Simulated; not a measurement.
Input of a run:

File input.yaml:

```yaml
crystal:
  lattice:
    - [-2.47805, 2.631704, 1.484833]
    - [2.47805, -2.631704, 1.484833]
    - [2.47805, 2.631704, -1.484833]
  atoms:
    - { symbol: As, position: [0.952416, 0.952416, 0.0] }
    - { symbol: Ga, position: [0.602063, 0.102063, 0.5] }
kpoints:
  mp_grid: { grid: [10, 10, 10] }
scf:
  occupations: { method: gaussian, width: 0.05 }
hamiltonian:
  xc: pbe
  pseudopotentials: { kind: all_electron, lapw: { basis_error: 0.001 } }
output:
  forces: true
  stress: true
  eigenvalues: true
```

Potentials or basis: all-electron LAPW, scalar-relativistic.

The run is started by

```bash
$ dft run input.yaml --threads 1 --pin off --max-ram 3072MiB --backend cpu --events-out ev --progress --plain --runs-dir out
```

Problem. Estimate the largest force.

Solution. 0.013 eV/Å.

Problem. Predict the band gap on the k mesh.

Solution. None (metal or under the smearing width).

Forces on the atoms (eV/Å):
```
As   0.000  0.000 -0.013
Ga   0.000  0.000  0.013
```

Time and hardware: the PBE single point behind this (2 atoms in its input) took 61 s of wall time on one thread of AMD EPYC 7R43 (Zen 3), with a peak memory of 0.56 GiB. The host was shared with other jobs. The program was a development build.
